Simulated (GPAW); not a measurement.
Write an ASE script for GPAW 26.7.0 that does the following.

```
Task                : band structure
Functional          : BLYP
Potentials or basis : PAW data sets generated in the run's folder for this functional
Cutoff              : 600 eV
Basis               : pw
k mesh              : 5 × 5 × 4
Occupations         : fermi-dirac, width 0.05 eV
Spin                : no spin polarisation
Eigensolver         : davidson
Maxiter             : 150
Band path           : GXMGZRAZ,XR,MA
Band points         : 100
```

ZnCdSe2:

```
Cd Se Zn
1.0
     4.15045    0.00000    0.00000
     0.00000    4.15045    0.00000
     0.00000    0.00000    5.96197
Cd Se Zn
1 2 1
Direct
  0.00000 0.00000 0.00000
  0.50000 0.00000 0.27392
  0.00000 0.50000 0.72608
  0.50000 0.50000 0.50000
```

The cell comes from a database or a generator and needn't be the stable form of this composition.

One way to write it, as run:

run.py

```python
from ase import Atoms
from ase.dft.bandgap import bandgap
from ase.io import write
from ase.units import GPa
from gpaw import GPAW, PW, setup_paths

setup_paths.insert(0, '.')

atoms = Atoms(['Cd', 'Se', 'Se', 'Zn'],
              cell=[[4.15045226, 0.0, 0.0],
                    [0.0, 4.15045226, 0.0],
                    [0.0, 0.0, 5.96197231]],
              scaled_positions=[[0.0, 0.0, 0.0],
                                [0.5, 0.0, 0.27392259],
                                [0.0, 0.5, 0.72607741],
                                [0.5, 0.5, 0.5]],
              pbc=True)

calc = GPAW(mode=PW(600),
            xc='BLYP',
            kpts={'size': (5, 5, 4), 'gamma': True},
            occupations={'name': 'fermi-dirac', 'width': 0.05},
            nbands=31,
            convergence={'density': 1e-05, 'energy': 1e-05},
            eigensolver='davidson',
            maxiter=150,
            txt='gpaw.txt')
atoms.calc = calc
energy = atoms.get_potential_energy()
forces = atoms.get_forces()
stress = atoms.get_stress()
calc.write('gs.gpw')
write('result.traj', atoms)
print(f'Energy: {energy:.6f} eV')
print('Forces (eV/A):')
print(forces.round(4))
print('Stress (GPa):', (stress / GPa).round(3))
print('Fermi level:', round(calc.get_fermi_level(), 4), 'eV')
print(f'Gap: {bandgap(calc)[0]:.4f} eV, direct: {bandgap(calc, direct=True)[0]:.4f} eV')

path = atoms.cell.bandpath('GXMGZRAZ,XR,MA', npoints=100, eps=1e-4)
bs_calc = calc.fixed_density(kpts=path, symmetry='off', nbands=51,
                             convergence={'bands': 'CBM+6.0', 'eigenstates': 1e-6}, txt='bands.txt')
bs = bs_calc.band_structure()
bs.write('bs.json')
print(f'Gap on the path: {bandgap(bs_calc)[0]:.4f} eV')
```

Potentials or basis: PAW data sets generated in the run's folder for this functional, pw.

Command:

```sh
$ gpaw-setup -f BLYP Cd Se Zn
$ OMP_NUM_THREADS=1 python run.py
```

It gave:

```json
{"Pressure": "4.5 GPa", "Largest force": "0.023 eV/Å", "Band gap on the k mesh": "0.72 eV, direct", "Band gap along the path": "0.72 eV, direct"}
```

Run time: 4.6 min on 1 thread of Arm Neoverse V1, with other jobs on the host, peak memory 0.6 GiB.
